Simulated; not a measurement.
# NbRu3 (Pm-3m): a series of runs

One crystal, NbRu3, is run at these levels: PBE, PBE+D3(BJ); tasks: relaxation of cell and atoms.

Everything below comes from runs of the program. Logs are shortened: lines on timing, memory, paths and dates and some standing lists are left out, and cuts for length are marked.

### Step 1. Starting point

The structure is cubic, space group Pm-3m (No. 221). The conventional cell has a = 3.885 Å, b = 3.885 Å, c = 3.885 Å, α = 90.00°, β = 90.00°, γ = 90.00°. Ru (site symmetry 4/mmm) is surrounded by 8 Ru at 2.75 Å and 4 Nb at 2.75 Å. Nb (site symmetry m-3m) has 12 Ru at 2.75 Å as nearest neighbours.

The cell comes from a database or a generator and needn't be the stable form of this composition.

### Step 2. Relaxation of cell and atoms, PBE

input.yaml

```yaml
crystal:
  lattice:
    - [3.88511099, 0.0, 0.0]
    - [0.0, 3.88511099, 0.0]
    - [0.0, 0.0, 3.88511099]
  atoms:
    - { symbol: Ru, position: [0.5, 0.0, 0.5] }
    - { symbol: Ru, position: [0.5, 0.5, 0.0] }
    - { symbol: Ru, position: [0.0, 0.5, 0.5] }
    - { symbol: Nb, position: [0.0, 0.0, 0.0] }
hamiltonian:
  xc: pbe
  pseudopotentials: { kind: paw }
kpoints:
  mp_grid: { grid: [7, 7, 7] }
scf:
  occupations: { method: fermi_dirac, width: 0.05 }
output:
  forces: true
  stress: true
  eigenvalues: true
relax:
  f_tol: 0.01
  max_steps: 40
  cell: { stress_tol: 0.05 }
```

Potentials or basis: built-in PAW.

Run with:

```console
> dft run input.yaml --threads 2 --pin off --max-ram 5632MiB --backend cpu --events-out ev --progress --plain --runs-dir out
```

Output:

```text
Warning: RAYON_NUM_THREADS=2 ignored (pool sized by the plan → 2); use --threads N
Engine: dft, aarch64-unknown-linux-gnu
Pseudopotentials: kind: paw
Pseudopotential: Ru, paw, valence charge 16, recommended cutoff 420 eV (normal), Ru.paw
Pseudopotential: Nb, paw, valence charge 13, recommended cutoff 420 eV (normal), Nb.paw
Functional definition: PBE
  parameter kappa = 0.804
  parameter beta = 0.06672455060314922
  exchange = pbe_x(kappa = kappa, mu = beta*pi^2/3)
  correlation = pbe_c(beta = beta)
Crystal: 4 atoms, lattice volume = 58.642 Å³
Basis set: ecut = 420 eV, 1189 PW (Γ), exchange–correlation on 54×54×54 points (8 copies of the dense FFT grid, shifted against one another)
Bands: 37, of which v1, the nominal top of the filled ones, is band 31 counted from 1 (30 counted from 0)
Symmetry: 48 space group operations
Space group: Pm-3m (ITA 221), of the structure as read, at distance tolerance 3.9e-5 Å
k-points: 20 of 343
Non-local potential: Ru, projectors of the file, l = 0: 3, l = 1: 2, l = 2: 2, l = 3: 1
Non-local potential: Nb, projectors of the file, l = 0: 3, l = 1: 2, l = 2: 2, l = 3: 1
PAW form: soft (Blöchl's): semilocal exchange-correlation on the pseudo side does not see the compensation charge
PAW one-centre angular grid: Ru, 590 points (default); XC on 64 Gauss nodes
PAW one-centre angular grid: Nb, 590 points (default); XC on 64 Gauss nodes
Initial density: superposition of atomic densities (neutral atoms: chi_scale 0, normalization atom), corrected by the library's trained network
Initial wavefunctions: pseudopotential atomic-orbital guess
Functional: x = pbe(κ = 0.804, μ = 0.2195149727645171), c = pbe(β = 0.06672455060314922)
SCF iter   1: F=—  HF=-22188.925518 eV  |F-HF|=—  |Δ(HF+E_count)|=         —  Δρ=7.25e-3  dr2=1.66e-2  ethr=1.77e-3  ⟨swp⟩=5.1  Hψ=2449  notcnv=0
preconditioner: auto → Kerker (q_TF=auto, 2.746 Å⁻¹)  [metal: Δε(μ)=0.046 eV  Ē_g=4.567 eV  σ=0.050 eV  W_gap=0.22  n_scr=18 (ndim 8)  ℏωp=26.1 eV  f_vac=0.000  D(μ)=3.82/eV (n_scr^D=32)]
SCF iter   2: F=—  HF=-22188.924849 eV  |F-HF|=—  |Δ(HF+E_count)|=   6.69e-4  Δρ=3.60e-3  dr2=5.20e-3  ethr=2.72e-5  ⟨swp⟩=2.1  Hψ=1256  notcnv=0  defer=1
SCF iter   3: F=—  HF=-22188.923829 eV  |F-HF|=—  |Δ(HF+E_count)|=   1.02e-3  Δρ=5.82e-4  dr2=1.88e-4  ethr=8.53e-6  ⟨swp⟩=2.1  Hψ=1092  notcnv=0  defer=1
SCF iter   4: F=—  HF=-22188.923772 eV  |F-HF|=—  |Δ(HF+E_count)|=   5.73e-5  Δρ=1.34e-4  dr2=7.88e-6  ethr=3.08e-7  ⟨swp⟩=2.0  Hψ=1114  notcnv=0  defer=2
SCF iter   5: F=—  HF=-22188.923732 eV  |F-HF|=—  |Δ(HF+E_count)|=   4.00e-5  Δρ=4.45e-5  dr2=1.35e-6  ethr=1.29e-8  ⟨swp⟩=2.0  Hψ=1093  notcnv=0  defer=2
SCF iter   6: F=-22188.923731 eV  HF=-22188.923731 eV  |F-HF|=8.61e-9  |Δ(HF+E_count)|=   1.67e-7  Δρ=1.00e-5  dr2=3.09e-8  ethr=1.64e-10  ⟨swp⟩=4.8  Hψ=3128  notcnv=0
SCF 1 converged in 6 iterations: F = -22188.923731 eV  dr2 = 3.09e-8
relax step   1: F+E_penalty+E_count = -22188.92373143 eV  Δ(F+E_penalty+E_count) = +0.000e0 eV  max|allowed force component| = 3.303e-29 eV/Å  Δτ_max = 0.0000 Å  P = +1.827 GPa  Ω = 58.642 Å³  (6 SCF iters, dr2 threshold 1.00e-7 eV, accepted)
Crystal: 4 atoms, lattice volume = 59.648 Å³
Initial density: handed on by an earlier stage of this run
Initial wavefunctions: those handed on with the density
iter 1 solved again at ethr=1.67e-5 eV; its pass at ethr=3.10e-3 eV (dr2=1.02e-2 eV) is discarded
SCF iter   1: F=—  HF=-22188.921645 eV  |F-HF|=—  |Δ(HF+E_count)|=         —  Δρ=2.98e-3  dr2=1.08e-2  ethr=1.67e-5  ⟨swp⟩=2.0  Hψ=3175  notcnv=0
preconditioner: auto → Kerker (q_TF=auto, 2.739 Å⁻¹)  [metal: Δε(μ)=0.030 eV  Ē_g=4.481 eV  σ=0.050 eV  W_gap=0.15  n_scr=18 (ndim 8)  ℏωp=25.9 eV  f_vac=0.000  D(μ)=4.19/eV (n_scr^D=32)]
[... 18 lines left out ...]
SCF 3 converged in 7 iterations: F = -22188.925827 eV  dr2 = 2.15e-11
relax step   3: F+E_penalty+E_count = -22188.92582732 eV  Δ(F+E_penalty+E_count) = -2.096e-3 eV  max|allowed force component| = 2.945e-29 eV/Å  Δτ_max = 0.0000 Å  P = -0.033 GPa  Ω = 59.045 Å³  energy of the carried Pulay correction = -1.452e-4 eV  (7 SCF iters, accepted)
Initial wavefunctions: pseudopotential atomic-orbital guess (no wavefunctions were taken with the density)
iter 1 solved again at ethr=5.41e-8 eV; its pass at ethr=3.10e-3 eV (dr2=3.30e-5 eV) is discarded
SCF iter   1: F=—  HF=-22188.926010 eV  |F-HF|=—  |Δ(HF+E_count)|=         —  Δρ=2.22e-5  dr2=3.34e-8  ethr=5.41e-8  ⟨swp⟩=3.0  Hψ=4498  notcnv=0
preconditioner: auto → Kerker (q_TF=auto, 2.743 Å⁻¹)  [metal: Δε(μ)=0.037 eV  Ē_g=4.534 eV  σ=0.050 eV  W_gap=0.18  n_scr=18 (ndim 8)  ℏωp=26.0 eV  f_vac=0.000  D(μ)=4.05/eV (n_scr^D=32)]
SCF iter   2: F=—  HF=-22188.925976 eV  |F-HF|=—  |Δ(HF+E_count)|=   3.43e-5  Δρ=1.15e-5  dr2=8.28e-9  ethr=5.48e-11  ⟨swp⟩=2.1  Hψ=1355  notcnv=0
SCF iter   3: F=—  HF=-22188.925976 eV  |F-HF|=—  |Δ(HF+E_count)|=   5.17e-8  Δρ=1.05e-6  dr2=9.98e-11  ethr=1.36e-11  ⟨swp⟩=2.9  Hψ=1333  notcnv=0
iter 4 did not close the SCF: its close was put off for the readings that it lacked (scf_convergence_deferred on its scf_iter line)
SCF iter   4: F=-22188.925976 eV  HF=-22188.925976 eV  |F-HF|=3.64e-12  |Δ(HF+E_count)|=  1.67e-10  Δρ=2.14e-7  dr2=6.04e-12  ethr=1.00e-12  ⟨swp⟩=1.0  Hψ=740  notcnv=0
iter 5 did not close the SCF: its close was put off for the readings that it lacked (scf_convergence_deferred on its scf_iter line)
SCF iter   5: F=-22188.925976 eV  HF=-22188.925976 eV  |F-HF|=3.64e-12  |Δ(HF+E_count)|=  3.64e-12  Δρ=4.08e-8  dr2=4.21e-13  ethr=1.00e-12  ⟨swp⟩=1.0  Hψ=740  notcnv=0
iter 6 did not close the SCF: its close was put off for the readings that it lacked (scf_convergence_deferred on its scf_iter line)
SCF iter   6: F=-22188.925976 eV  HF=-22188.925976 eV  |F-HF|=0.00e0  |Δ(HF+E_count)|=  3.64e-12  Δρ=6.47e-9  dr2=1.09e-14  ethr=1.00e-12  ⟨swp⟩=1.0  Hψ=740  notcnv=0
iter 7 did not close the SCF: its close was put off for the readings that it lacked (scf_convergence_deferred on its scf_iter line)
SCF iter   7: F=-22188.925976 eV  HF=-22188.925976 eV  |F-HF|=0.00e0  |Δ(HF+E_count)|=    0.00e0  Δρ=1.23e-9  dr2=5.67e-16  ethr=1.00e-12  ⟨swp⟩=1.0  Hψ=740  notcnv=0
SCF iter   8: F=-22188.925976 eV  HF=-22188.925976 eV  |F-HF|=7.28e-12  |Δ(HF+E_count)|=  7.28e-12  Δρ=4.06e-10  dr2=5.15e-17  ethr=1.00e-12  ⟨swp⟩=1.9  Hψ=1594  notcnv=0
SCF 4 converged in 8 iterations: F = -22188.925976 eV  dr2 = 5.15e-17
relax step   4: F+E_penalty+E_count = -22188.92597579 eV  Δ(F+E_penalty+E_count) = -1.485e-4 eV  max|allowed force component| = 2.682e-29 eV/Å  Δτ_max = 0.0000 Å  P = -0.036 GPa  Ω = 59.045 Å³  stress off target by 3.60e-2 GPa  SCF on the basis re-selected at this cell (its energy is not comparable with the rows above)  (8 SCF iters)
basis re-selected at this cell: Δ(F+E_penalty+E_count) = -1.485e-4 eV, ΔP = -0.003 GPa vs the last step (what re-selecting the basis moved, of the pressure what is left beyond the Pulay correction that the steps carried, after the strain that the cell walked since its last selection, with what the two solves' SCF thresholds leave and, on support functions, any second-order correction that the steps lacked; it is no measure of the basis error at this ecutwfc). This SCF's stress stands 3.60e-2 GPa from its target on what of the cell is left free (relax.cell.stress_tol is 5.00e-2 GPa) and its largest allowed force component is 2.68e-29 eV/Å (relax.f_tol is 1.00e-2 eV/Å): within both
SCF converged after 8 iterations
Free energy (F): -22188.925976 eV
Harris-Foulkes:  -22188.925976 eV  (|F-HF|=7.28e-12)
Internal energy: -22188.893190 eV  (E = F + TS)
E sigma→0 (E₀):  -22188.909583 eV
Entropy (-TS):   -0.032786 eV (-8.197 meV/atom)
Fermi energy:    21.457429 eV
--- Per-component energies (eV) ---
  E_band       = -261.191916
  E_kinetic    = 1939.111417
  E_local      = -4673.471795  (includes V_loc(G=0)·N_el)
  E_nonlocal   = 1148.532347
  E_hartree    = 1514.733437
  E_xc         = -747.885490
  E_vxc        = -931.495721  (∫ρ·V_xc dr)
  E_paw        = -13455.835154  (= ΣΔE_a)
  E_vpaw       = -773.334537  (= ΣTr[D̂ρ^β])
  E_aug_tail   = -0.000501  (compensation charges beyond the density's cutoff)
  E_ewald      = -7914.077450
  E_smearing   = -0.032786  (= −TS)
  E_closure    = -0.000000  (closes the sum)
  Σ components = -22188.925976   (vs F -22188.925976, Δ=0.00e0)
--- Forces (eV/Å), atoms counted from 1 ---
  atom   1  Ru    -0.00000000    -0.00000000    -0.00000000
  atom   2  Ru     0.00000000     0.00000000    -0.00000000
  atom   3  Ru     0.00000000    -0.00000000    -0.00000000
  atom   4  Nb    -0.00000000    -0.00000000     0.00000000
  max |Σ_I F_I| component: 6.10e-29 eV/Å
--- Stress (GPa, compression-positive) ---
       -0.036038       0.000000       0.000000
        0.000000      -0.036038       0.000000
        0.000000       0.000000      -0.036038
  P = ⅓ Tr σ = -0.0360 GPa (-0.360 kbar)
--- Band table (eV; the first three rows and the last of 20) ---
  k-point 0: bands = ["-51.0400", "-50.9105", "-50.9105", "-33.3392", "-21.2743", "-21.2743", "-21.2743", "-20.8926", "-20.8926", "-20.8926", "-20.7222", "-20.7222", "-20.7222", "-9.3981", "-9.3981", "-9.3981", "14.2837", "15.8603", "15.8603", "15.9798", "16.4334", "16.4334", "16.4334", "19.6745", "19.6745", "19.6745", "21.8659", "21.8659", "23.1657", "23.6571", "23.6571", "23.6571", "24.9807", "24.9807", "25.3509", "25.3509", "25.3509"]
  k-point 1: bands = ["-51.0343", "-50.9161", "-50.9104", "-33.3396", "-21.2585", "-21.2585", "-21.2474", "-20.8978", "-20.8978", "-20.8945", "-20.7501", "-20.7329", "-20.7329", "-9.4140", "-9.4021", "-9.4021", "14.5639", "16.0433", "16.0752", "16.1644", "16.5551", "16.6347", "16.6347", "19.4651", "19.8185", "19.8185", "21.6332", "21.9117", "22.6377", "22.6377", "22.9105", "23.6579", "24.1066", "24.6934", "24.6934", "24.7637", "25.0414"]
  k-point 2: bands = ["-51.0189", "-50.9314", "-50.9103", "-33.3405", "-21.2178", "-21.2178", "-21.1722", "-20.9158", "-20.9158", "-20.8988", "-20.8276", "-20.7557", "-20.7557", "-9.4496", "-9.4111", "-9.4111", "15.3346", "16.4673", "16.6490", "16.6737", "16.9068", "17.2263", "17.2263", "18.9236", "20.1842", "20.1842", "21.0447", "21.0795", "21.0795", "21.9176", "22.2824", "22.3661", "23.6542", "23.6542", "23.6597", "24.1914", "24.3443"]
  k-point 19: bands = ["-50.9571", "-50.9507", "-50.9507", "-33.3364", "-21.4570", "-21.1890", "-21.1890", "-21.1888", "-20.7856", "-20.7856", "-20.7144", "-20.7144", "-20.7128", "-9.4291", "-9.4221", "-9.4221", "16.2136", "16.3128", "16.3128", "16.5689", "19.1087", "19.1087", "19.3376", "19.3845", "19.6560", "19.6560", "20.0323", "20.0323", "21.7343", "21.8771", "21.8771", "22.5040", "23.2131", "23.7870", "23.7870", "24.7411", "24.7411"]
--- Relaxed structure (3 steps of the walk, 2 accepted, 1 SCFs on fresh bases) ---
  F+E_penalty+E_count = -22188.92597579 eV   max|allowed force component| = 2.682e-29 eV/Å   (the final SCF, on the basis selected at the relaxed cell)
  cell:  # Å, volume = 59.0450 Å³
    - [3.8939867317403603, 3.209883240645393e-34, 1.2839532962581572e-34]
    - [-1.925929944387236e-34, 3.8939867317403603, 0.0]
    - [0.0, 0.0, 3.8939867317403603]
  atoms:
    - { symbol: Ru, position: [0.49999999999999994, 1.528821414172736e-48, 0.49999999999999994] }
    - { symbol: Ru, position: [0.49999999999999994, 0.49999999999999994, 0.0] }
    - { symbol: Ru, position: [8.456627542731707e-48, 0.49999999999999994, 0.49999999999999994] }
    - { symbol: Nb, position: [-6.574973873763423e-48, 5.283461148559892e-48, 3.757127927864813e-48] }
```

It took 6.1 s on 2 threads of Arm Neoverse V1, shared host; peak memory 0.36 GiB.

Results:

```
Free energy                            : -22188.9260 eV
Relaxed volume                         : 14.76 Å³/atom
Relaxed cell                           : a = 3.894 Å, b = 3.894 Å, c = 3.894 Å, α = 90.00°, β = 90.00°, γ = 90.00°
Space group after relaxing (to 0.05 Å) : Pm-3m (No. 221)
Energy gained by relaxing              : 0.6 meV/atom
Ionic steps                            : 3
Pressure after relaxing                : 0.0 GPa
Band gap on the k mesh                 : none (metal or under the smearing width)
```

Step by step:
```
step  energy change (eV)  largest force (eV/Å)  volume (Å³)
   1              0.0000                0.0000        58.64
   2             -0.0021                0.0000        59.05
   3             -0.0022                0.0000        59.05
```

Final structure:
```yaml
crystal:
  lattice:
    - [3.89399, 0.00000, 0.00000]
    - [0.00000, 3.89399, 0.00000]
    - [0.00000, 0.00000, 3.89399]
  atoms:
    - { symbol: Ru, position: [0.50000, 0.00000, 0.50000] }
    - { symbol: Ru, position: [0.50000, 0.50000, 0.00000] }
    - { symbol: Ru, position: [0.00000, 0.50000, 0.50000] }
    - { symbol: Nb, position: [0.00000, 0.00000, 0.00000] }
```

Caveat: the plane-wave basis is chosen anew once the cell has moved, so the energies of steps on either side of that aren't comparable.

### Step 3. Relaxation of cell and atoms, PBE+D3(BJ)

Changes to input.yaml since step 2:

```diff
@@ -13,2 +13,3 @@
   pseudopotentials: { kind: paw }
+  dispersion: d3bj
 kpoints:
```

Potentials or basis: built-in PAW.

Run with:

```console
> dft run input.yaml --threads 2 --pin off --max-ram 5632MiB --backend cpu --events-out ev --progress --plain --runs-dir out
```

Output:

```text
Warning: RAYON_NUM_THREADS=2 ignored (pool sized by the plan → 2); use --threads N
[... 9 set-up lines as earlier in the session ...]
Crystal: 4 atoms, lattice volume = 58.642 Å³
Basis set: ecut = 420 eV, 1189 PW (Γ), exchange–correlation on 54×54×54 points (8 copies of the dense FFT grid, shifted against one another)
Bands: 37, of which v1, the nominal top of the filled ones, is band 31 counted from 1 (30 counted from 0)
[... 1 set-up line as earlier in the session ...]
[... 109 lines left out ...]
  max |Σ_I F_I| component: 3.66e-28 eV/Å
--- Stress (GPa, compression-positive) ---
        0.021316       0.000000      -0.000000
        0.000000       0.021316      -0.000000
       -0.000000      -0.000000       0.021316
  P = ⅓ Tr σ = 0.0213 GPa (0.213 kbar)
--- Band table (eV; the first three rows and the last of 20) ---
  k-point 0: bands = ["-50.3570", "-50.2112", "-50.2112", "-32.5678", "-20.6201", "-20.6201", "-20.6201", "-20.2051", "-20.2051", "-20.2051", "-20.0145", "-20.0145", "-20.0145", "-8.6411", "-8.6411", "-8.6411", "14.8776", "16.3602", "16.3602", "16.4842", "16.9469", "16.9469", "16.9469", "20.3129", "20.3129", "20.3129", "22.6006", "22.6006", "23.9573", "24.4727", "24.4727", "24.4727", "25.8307", "25.8307", "26.1903", "26.1903", "26.1903"]
  k-point 1: bands = ["-50.3506", "-50.2176", "-50.2112", "-32.5684", "-20.6026", "-20.6026", "-20.5905", "-20.2109", "-20.2109", "-20.2073", "-20.0450", "-20.0262", "-20.0262", "-8.6593", "-8.6458", "-8.6458", "15.1657", "16.5531", "16.5824", "16.6766", "17.0725", "17.1580", "17.1580", "20.0935", "20.4634", "20.4634", "22.3559", "22.6484", "23.4078", "23.4078", "23.6883", "24.4736", "24.9213", "25.5316", "25.5316", "25.6022", "25.8874"]
  k-point 2: bands = ["-50.3333", "-50.2349", "-50.2110", "-32.5696", "-20.5577", "-20.5577", "-20.5077", "-20.2310", "-20.2310", "-20.2123", "-20.1301", "-20.0513", "-20.0513", "-8.7001", "-8.6564", "-8.6564", "15.9548", "17.0073", "17.1758", "17.2064", "17.4355", "17.7775", "17.7775", "19.5282", "20.8484", "20.8484", "21.7402", "21.7863", "21.7863", "22.6521", "23.0298", "23.1378", "24.4479", "24.4479", "24.4756", "24.9993", "25.1636"]
  k-point 19: bands = ["-50.2637", "-50.2565", "-50.2565", "-32.5648", "-20.8159", "-20.5328", "-20.5328", "-20.5323", "-20.0788", "-20.0788", "-20.0095", "-20.0095", "-20.0080", "-8.6755", "-8.6673", "-8.6673", "16.7565", "16.8563", "16.8563", "17.1361", "19.7200", "19.7200", "19.9589", "20.0097", "20.2920", "20.2920", "20.6817", "20.6817", "22.4582", "22.6276", "22.6276", "23.2845", "24.0069", "24.5966", "24.5966", "25.5863", "25.5863"]
--- Relaxed structure (4 steps of the walk, 3 accepted, 1 SCFs on fresh bases) ---
  F+E_penalty+E_count = -22191.54568051 eV   max|allowed force component| = 1.273e-28 eV/Å   (the final SCF, on the basis selected at the relaxed cell)
  cell:  # Å, volume = 57.4577 Å³
    - [3.8587756647998144, -2.0864241064195054e-34, 2.246918268451775e-34]
    - [4.81482486096809e-35, 3.8587756647998144, 0.0]
    - [2.246918268451775e-34, 0.0, 3.8587756647998144]
  atoms:
    - { symbol: Ru, position: [0.5000000000000001, -1.9992280031489623e-48, 0.5000000000000001] }
    - { symbol: Ru, position: [0.5000000000000001, 0.5000000000000001, -1.993882473728778e-48] }
    - { symbol: Ru, position: [-4.16790928891777e-47, 0.5000000000000001, 0.5000000000000001] }
    - { symbol: Nb, position: [-1.8668229391578287e-47, -1.2797717004289517e-47, 2.2307947071697327e-48] }
```

Wall time 7.4 s (2 threads of Arm Neoverse V1, shared host); peak memory 0.36 GiB.

Results:

| Item | Value |
| --- | --- |
| Free energy | -22191.5457 eV |
| Relaxed volume | 14.36 Å³/atom |
| Relaxed cell | a = 3.859 Å, b = 3.859 Å, c = 3.859 Å, α = 90.00°, β = 90.00°, γ = 90.00° |
| Space group after relaxing (to 0.05 Å) | Pm-3m (No. 221) |
| Energy gained by relaxing | 5.2 meV/atom |
| Ionic steps | 4 |
| Pressure after relaxing | 0.0 GPa |
| Band gap on the k mesh | none (metal or under the smearing width) |

Step by step:
```
step  energy change (eV)  largest force (eV/Å)  volume (Å³)
   1              0.0000                0.0000        58.64
   2             -0.0213                0.0000        57.52
   3             -0.0214                0.0000        57.46
   4             -0.0209                0.0000        57.46
```

Final structure:
```cif
data_structure
_symmetry_space_group_name_H-M 'P 1'
_symmetry_Int_Tables_number 1
_cell_length_a 3.8588
_cell_length_b 3.8588
_cell_length_c 3.8588
_cell_angle_alpha 90.000
_cell_angle_beta 90.000
_cell_angle_gamma 90.000
_cell_volume 57.46
loop_
_atom_site_label
_atom_site_type_symbol
_atom_site_fract_x
_atom_site_fract_y
_atom_site_fract_z
_atom_site_occupancy
Ru1 Ru 0.50000 0.00000 0.50000 1
Ru2 Ru 0.50000 0.50000 0.00000 1
Ru3 Ru 0.00000 0.50000 0.50000 1
Nb1 Nb 0.00000 0.00000 0.00000 1
```

Caveat: the plane-wave basis is chosen anew once the cell has moved, so the energies of steps on either side of that aren't comparable; pairwise dispersion overbinds metals, which lowers pressure and volume.
